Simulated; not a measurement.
## AlFe3 (Fm-3m): the volume from the results

The reference geometry is a structure from the Materials Project; nothing is relaxed.

Functional, mesh and filling: PBE, 9×9×9 k mesh, Fermi–Dirac smearing of 0.05 eV. PAW means the program on its default frozen-core files. Site moments are integrated in spheres about the atoms.

The run was typed so:

```yaml
crystal:
  lattice:
    - [0.0, 2.8871421494, 2.8871421494]
    - [2.8871421494, 0.0, 2.8871421494]
    - [2.8871421494, 2.8871421494, 0.0]
  atoms:
    - { symbol: Al, position: [0.0, 0.0, 0.0] }
    - { symbol: Fe, position: [0.5, 0.5, 0.5], spin: 3.0 }
    - { symbol: Fe, position: [0.25, 0.25, 0.25], spin: 3.0 }
    - { symbol: Fe, position: [0.75, 0.75, 0.75], spin: 3.0 }
magnetization:
  spin_polarized: true
kpoints:
  mp_grid: { grid: [9, 9, 9] }
scf:
  occupations: { method: fermi_dirac, width: 0.05 }
  lower_state_search: "off"
hamiltonian:
  xc: pbe
  pseudopotentials: { kind: paw }
output:
  forces: true
  stress: true
  eigenvalues: true
  populations: true
  write_density: true
  write_potential: true
  elf: true
  volumetric_format: npy
```

Command: `dft run input.yaml --threads 2 --pin off --max-ram 6144MiB --backend cpu --events-out ev --progress --plain --runs-dir out`

The cell is scaled evenly, and every run starts from the same moments. Some of the runs:

```tsv
V/V₀	cell moment (μB)	largest site moment (μB)	F − F(V₀) (meV/atom)	pressure (GPa)
0.8	2.98	2.03	278	48.5
1	6.07	2.42	0	-2.8
1.1	6.84	2.51	64	-13.2
```

Q: Another run of the series gave cell moment (μB) = 2.55, largest site moment (μB) = 1.66, F − F(V₀) (meV/atom) = 1286, pressure (GPa) = 159.1. At which V/V₀ was it made?
A. 1.25
B. 0.92
C. 0.86
D. 0.66
E. 0.96
F. 0.74
G. 1.04

A: D. V/V₀ = 0.66.

Q: Another run of the series gave cell moment (μB) = 6.36, largest site moment (μB) = 2.45, F − F(V₀) (meV/atom) = 17, pressure (GPa) = -7.9. At which V/V₀ was it made?
A. 0.66
B. 0.74
C. 0.92
D. 1.04
E. 0.86
F. 0.96
G. 1.25

A: D. V/V₀ = 1.04.

The whole series:

```csv
V/V₀,cell moment (μB),largest site moment (μB),F − F(V₀) (meV/atom),pressure (GPa)
0.66,2.55,1.66,1286,159.1
0.74,2.82,1.90,572,84.5
0.8,2.98,2.03,278,48.5
0.86,4.75,2.13,118,28.1
0.92,5.64,2.30,28,13.0
0.96,5.90,2.38,2,4.3
1,6.07,2.42,0,-2.8
1.04,6.36,2.45,17,-7.9
1.1,6.84,2.51,64,-13.2
1.25,7.53,2.67,268,-21.6
```

Under strong compression frozen cores are worth checking against an all-electron run. The runs typed with the search for lower states off end where their start leads. The magnetic state is the one that this cell and start allow. It needn't be the compound's measured order, which may need a larger cell or be absent.

Time and hardware: 10 timed runs behind this (inputs of 4 atoms) took 3 to 3.9 s of wall time each (median 3.4 s), on 2 threads of Intel Xeon Platinum 8488C (Sapphire Rapids). The hosts were shared, so the times are rough. The program was a development build.
